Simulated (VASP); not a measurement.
A run of VASP 6.6.1 is set up as follows.

INCAR

```
SYSTEM = In2Au
ALGO = Normal
EDIFF = 1E-7
EDIFFG = -0.01
ENCUT = 630
GGA = PE
IBRION = 2
ISIF = 3
ISMEAR = -1
LASPH = .TRUE.
LCHARG = .FALSE.
LREAL = .FALSE.
LWAVE = .FALSE.
NELM = 80
NSW = 40
PREC = Accurate
SIGMA = 0.05
```

File KPOINTS:

```
k-points
0
G
  7 7 7
  0 0 0
```

POSCAR

```
In2Au
1.0
    0.0000000000      3.2510000000      3.2510000000
    3.2510000000      0.0000000000      3.2510000000
    3.2510000000      3.2510000000      0.0000000000
Au In
1 2
Direct
    0.0000000000      0.0000000000      0.0000000000
    0.7500000000      0.7500000000      0.7500000000
    0.2500000000      0.2500000000      0.2500000000
```

Potentials or basis: VASP PAW PBE potentials, release 64 (Au_GW, In_d_GW).

Run with:

```console
$ cat potpaw_PBE.64/Au_GW/POTCAR potpaw_PBE.64/In_d_GW/POTCAR > POTCAR
$ mpirun -np 1 vasp_std > vasp.out
```

Task: Predict the relaxed volume.

Result: 25.06 Å³/atom.

Task: Predict the space group after relaxing (to 0.05 Å).

Result: Fm-3m (No. 225).

Final structure:
```cif
data_structure
_symmetry_space_group_name_H-M 'P 1'
_symmetry_Int_Tables_number 1
_cell_length_a 4.7375
_cell_length_b 4.7375
_cell_length_c 4.7375
_cell_angle_alpha 60.000
_cell_angle_beta 60.000
_cell_angle_gamma 60.000
_cell_volume 75.18
loop_
_atom_site_label
_atom_site_type_symbol
_atom_site_fract_x
_atom_site_fract_y
_atom_site_fract_z
_atom_site_occupancy
Au1 Au 0.00000 0.00000 0.00000 1
In1 In 0.75000 0.75000 0.75000 1
In2 In 0.25000 0.25000 0.25000 1
```

Spin-orbit coupling is left out, which matters for the levels of Au. PBE usually gives volumes a little too large and moduli too small.

Cost: the PBE cell relaxation behind this (3 atoms in its input) took 4.1 min on one MPI rank of Intel Xeon Platinum 8259CL (Skylake/Cascade Lake). The host was shared with other jobs.
